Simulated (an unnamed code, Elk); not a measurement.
## Do two all-electron codes agree on TiRh?

```
CELL_PARAMETERS angstrom
2.98800 0.00000 0.00000
0.00000 2.98800 0.00000
0.00000 0.00000 3.35000
ATOMIC_POSITIONS crystal
Ti 0.50000 0.50000 0.50000
Rh 0.00000 0.00000 0.00000
```

Atom numbers follow the list: Ti1, Rh2.

The cell is COD entry 1523124, as deposited and not checked against the literature; nothing was relaxed.

Spin polarisation is left out, and whether a magnetic state lies lower isn't shown here.

Levels of theory: DFT, PBE, all-electron LAPW, scalar-relativistic (unnamed code); DFT, PBE, all-electron APW+lo, Dirac cores, scalar-relativistic bands (Elk 11.2.3 with local patches).

For LAPW: a Γ-centred 11×11×10 k mesh, Fermi–Dirac smearing of 0.05 eV, basis error target 1 meV/atom, no spin polarisation. Elk uses a Γ-centred 10×10×9 k mesh, Fermi–Dirac smearing of 0.0816 eV, R·Kmax = 8 on the mean sphere radius, lmax = 10.

Levels are in eV from the Fermi level of each run, named by the unnamed code's filling and matched by band index.

| quantity | unnamed code | Elk | difference |
| --- | --- | --- | --- |
| third level below zero at X (0.000, 0.500, 0.000) | -1.682 | -1.691 | -0.009 |
| highest filled level at X (0.000, 0.500, 0.000) | -0.205 | -0.189 | +0.016 |
| lowest empty level at X (0.000, 0.500, 0.000) | 0.590 | 0.604 | +0.014 |
| third level below zero at Z (0.000, 0.000, 0.500) | -1.368 | -1.371 | -0.003 |
| highest filled level at Z (0.000, 0.000, 0.500) | -0.449 | -0.467 | -0.018 |
| lowest empty level at Z (0.000, 0.000, 0.500) | 0.754 | 0.770 | +0.016 |
| third level below zero at M (0.500, 0.500, 0.000) | -4.127 | -4.134 | -0.007 |
| highest filled level at M (0.500, 0.500, 0.000) | -0.434 | -0.436 | -0.002 |
| lowest empty level at M (0.500, 0.500, 0.000) | 0.657 | 0.653 | -0.004 |
| third empty level at M (0.500, 0.500, 0.000) | 1.395 | 1.381 | -0.014 |

(1) How closely do the listed levels (all under 8 eV) agree, and where least?

Answers

(1) On average within 10 meV; the largest difference is 18 meV, for the highest filled level at Z (0.000, 0.000, 0.500). Mesh, smearing or basis can differ between the runs, so the differences give a measure of numerical error and don't rank the programs.

Wall time with 2 atoms in the input: unnamed code, 27 s, on one thread (processor not recorded). Time covers all that its run computed. The unnamed code was a development build.
